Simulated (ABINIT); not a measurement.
GaAs:

```
CELL_PARAMETERS angstrom
2.67506 0.00000 0.00000
0.00000 5.26948 0.00000
0.00000 0.00000 2.82210
ATOMIC_POSITIONS crystal
As 0.00000 0.00000 0.00061
Ga 0.00000 0.50000 0.64939
```

Measurements of this composition are mostly on another form, of space group No. 216.

Program: ABINIT 10.8.3 (patched build). Alike in all runs: task single point; potentials or basis JTH PAW PBE v2.0; no spin polarisation; cell as given; k mesh 10 × 5 × 9; cutoff (eV) 544; smearing fermi-dirac 0.05 eV.

Q: Order these runs on this cell by their pressure, lowest first.
A. level r2SCAN
B. level LDA
C. level BLYP
D. level RPBE
E. level PW91

A: B (-5.1 GPa), A (-2.3 GPa), E (0.1 GPa), D (1.7 GPa), C (5.7 GPa).

Caveats: the PAW data sets were made with another functional, which shifts forces and pressure a little.

Runs at the PBE level aren't shown here.

Timing: 5 timed runs behind this (inputs of 2 atoms) took 55 s to 3.2 min of wall time each (median 62 s), on one thread of Arm Neoverse V1. The hosts were shared with other jobs, which can slow a run.
